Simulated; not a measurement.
Crystal: LiSi.

```
CELL_PARAMETERS angstrom
0.00000 3.11061 3.11061
3.11061 0.00000 3.11061
3.11061 3.11061 0.00000
ATOMIC_POSITIONS crystal
Si 0.50000 0.50000 0.50000
Si 0.75000 0.75000 0.75000
Li 0.25000 0.25000 0.25000
Li 0.00000 0.00000 0.00000
```

The cell comes from a database or a generator and needn't be the stable form of this composition.

| Property | Result |
| --- | --- |
| Program | unnamed code |
| Task | relaxation of cell and atoms |
| Functional | PBEsol |
| Potentials or basis | built-in PAW |
| Cutoff | 420 eV (not typed: the program's choice for these potentials) |
| k mesh | 5 × 5 × 5 |
| Occupations | fermi-dirac, width 0.05 eV |
| Spin | no spin polarisation |

At the start: volume 15.05 Å³/atom.

Task: Where does the relaxation end?

Result: It ends after 5 steps and the volume is 14.06 Å³/atom (-6.6 %); space group Fd-3m (No. 227, to 0.05 Å).

The path:
```
step  energy change (eV)  largest force (eV/Å)  volume (Å³)
   1              0.0000                0.0000        60.20
   2             -0.0401                0.0000        56.70
   3             -0.0408                0.0000        56.16
   4             -0.0408                0.0000        56.24
   5             -0.0405                0.0000        56.24
```

Final structure:
```xyz
4
Lattice="0.0000 3.0409 3.0409 3.0409 0.0000 3.0409 3.0409 3.0409 0.0000" Properties=species:S:1:pos:R:3 pbc="T T T"
Si    3.0409    3.0409    3.0409
Si    4.5614    4.5614    4.5614
Li    1.5205    1.5205    1.5205
Li    0.0000    0.0000    0.0000
```

Caveat: the plane-wave basis is chosen anew once the cell has moved, so the energies of steps on either side of that aren't comparable; the PAW data sets come from PBE, with cores solved anew for the run's functional, which leaves a small shift of forces and pressure.

Timing: the PBEsol cell relaxation behind this (4 atoms in its input) took 2.3 s of wall time on 2 threads of Intel Xeon at 2.7 GHz, with a peak memory of 0.33 GiB. Launch command: `dft run input.yaml --threads 2 --pin off --max-ram 5632MiB --backend cpu --events-out ev --progress --plain --runs-dir out`. The host was shared, so the time is rough. The program was a development build.
